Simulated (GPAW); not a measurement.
Input of a GPAW 26.7.0 run:

run.py

```python
from ase.dft.bandgap import bandgap
from ase.io import read, write
from ase.units import GPa
from gpaw import GPAW, PW

atoms = read('POSCAR')

calc = GPAW(mode=PW(600),
            xc='PBE',
            kpts={'size': (8, 8, 8), 'gamma': True},
            occupations={'name': 'methfessel-paxton', 'order': 0, 'width': 0.020999999999999998},
            nbands=19,
            convergence={'density': 1e-05, 'energy': 1e-05},
            maxiter=150,
            txt='gpaw.txt')
atoms.calc = calc
energy = atoms.get_potential_energy()
forces = atoms.get_forces()
stress = atoms.get_stress()
calc.write('gs.gpw')
write('result.traj', atoms)
print(f'Energy: {energy:.6f} eV')
print('Forces (eV/A):')
print(forces.round(4))
print('Stress (GPa):', (stress / GPa).round(3))
print('Fermi level:', round(calc.get_fermi_level(), 4), 'eV')
print(f'Gap: {bandgap(calc)[0]:.4f} eV, direct: {bandgap(calc, direct=True)[0]:.4f} eV')
```

POSCAR

```
SbAs
1.0
    2.0327141219      1.1735880455      3.7165943000
   -2.0327141219      1.1735880455      3.7165943000
    0.0000000000     -2.3471760909      3.7165943000
Sb As
1 1
Direct
    0.7709015900      0.7709015900      0.7709015900
    0.2291004100      0.2291004100      0.2291004100
```

Potentials or basis: GPAW PAW data sets (gpaw-data 1.2.1), pw.

Run with:

```sh
$ OMP_NUM_THREADS=1 python run.py
```

Q: What does it give for the largest force?

A: 0.162 eV/Å.

Q: Predict the band gap on the k mesh.

A: None (metal or under the smearing width).

Q: What does it give for the pressure?

A: 1.0 GPa.

Stress tensor (GPa, compression positive):
```
1.20 0.00 0.00
0.00 1.20 0.00
0.00 0.00 0.55
```

Spin-orbit coupling is left out, which matters for the levels of Sb.

Run time: the PBE single point behind this (2 atoms in its input) took 34 s (wall time) on one thread of Arm Neoverse V1. The host was shared with other jobs.
